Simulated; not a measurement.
**CoSi2: vacancies and the chemical potential**

The calculation used DFT PBE, scalar-relativistic, plane waves, PAW.

Settings: cutoff 420 eV, Γ-centred mesh 6×6×6 on the computed 23-atom cell, Gaussian smearing of 0.10 eV; no spin polarisation.

The ordered crystal (Fm-3m, 12.83 Å³/atom, no gap on the mesh), relaxed at this level:

Space group Fm-3m (No. 225). a = 5.360 Å, b = 5.360 Å, c = 5.360 Å, α = 90.00°, β = 90.00°, γ = 90.00°
| atom | site | symmetry | x | y | z |
| --- | --- | --- | --- | --- | --- |
| Co | 4a | m-3m | 0.0000 | 0.0000 | 0.0000 |
| Si | 8c | -43m | 0.2500 | 0.7500 | 0.7500 |

The crystal stands on its own mesh of 14×14×14. The changed cells were relaxed on coarser meshes and computed once more on meshes like the one named, which can leave forces up to 0.25 eV/Å.

The crystal forms from the elements' standard states with -0.468 eV/atom, or -0.70 eV per Si. From a supercell of 24 atoms neutral Si atoms were removed at random and the cells relaxed:

```json
{"Si removed": "1", "energy a vacancy, Si-rich (eV)": "2.44", "volume / perfect": "0.992", "gap on mesh (eV)": "0.00"}
```

Question: Over what range can the formation energy of the neutral Si vacancy move?

Answer: With k vacancies in the cell, E_v = [E(defect cell) − E(perfect cell)]/k + μ(Si). With μ counted from the standard state, the compound is stable against the two elements for -0.70 eV ≤ Δμ ≤ 0, so for the most dilute cell E_v runs from 2.44 eV (Si-rich) to 2.44 − 0.70 = 1.74 eV (Co-rich). At 1000 K the site fraction 1/[1 + exp(E_v/k_BT)] spans 5e-13 to 2e-9. Other phases of the two elements can narrow the range. Vacancies of Co, antisites and interstitials weren't computed and can be far cheaper. Even the most dilute cell lacks 6.2 % of its Si, far from an isolated defect.

Cost: 4 runs of about 23 core-minutes in all (earlier runs that led there not counted), on Intel Xeon Platinum 8375C (Ice Lake) (shared hosts).